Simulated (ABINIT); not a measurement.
A run of ABINIT 10.8.3 (patched build) is set up as follows.

The input run.abi:

```
# Pseudopotentials
pp_dirpath "./"
pseudos "Cu.GGA_PBE-JTH.xml, O.GGA_PBE-JTH.xml"

# Structure
acell 3*1.0 Angstrom
rprim
     2.3446497600    -1.7133998200     0.0000000000
     2.3446497600     1.7133998200     0.0000000000
    -0.8605499100     0.0000000000     5.0594394800
ntypat 2
znucl 29 8
natom 4
typat 1 1 2 2
xred
     0.0032000000     0.4968000000     0.0000000000
     0.4968000000     0.0032000000     0.5000000000
     0.5714000000     0.4056000000     0.2537000000
     0.4056000000     0.5714000000     0.7537000000
chkprim 0
chksymtnons 0
tolsym 1.0e-6

# Plane-wave basis
ecut 707.496042 eV
pawecutdg 48.0
pawxcdev 0

# k points
kptopt 1
ngkpt 10 10 5
nshiftk 1
shiftk 0.0 0.0 0.0

# Exchange and correlation
ixc 11

# Bands and occupations
nband 30
occopt 3
tsmear 0.05 eV

# SCF cycle
nstep 100
tolvrs 1.0e-9

# Output
iomode 3
prtwf 0
prtden 0
prteig 0
prtebands 0
enunit 2
```

Potentials or basis: JTH PAW PBE v2.0.

Command:

```sh
$ mpirun --bind-to none -np 4 abinit run.abi > log 2>&1
```

**Question.** What does it give for the pressure?

**Answer.** 5.5 GPa.

**Question.** Estimate the band gap on the k mesh.

**Answer.** None (metal or under the smearing width).

**Question.** Predict the largest force.

**Answer.** 0.773 eV/Å.

Stress tensor (GPa, compression positive):
```
 5.32  0.00 -1.78
 0.00  6.38  0.00
-1.78  0.00  4.80
```

Caveat: the run has no spin polarisation; semilocal functionals often make such compounds metallic where correlation or magnetic order opens a gap, which also shifts bond lengths. With open d or f shells a metallic result of PBE can be an artefact of self-interaction; +U or a hybrid may open a gap.

Time and hardware: a run of the PBE single point behind this (4 atoms in its input) took 84 s of wall time on 4 MPI ranks of Arm Neoverse V2. The host was shared, so the time is rough.
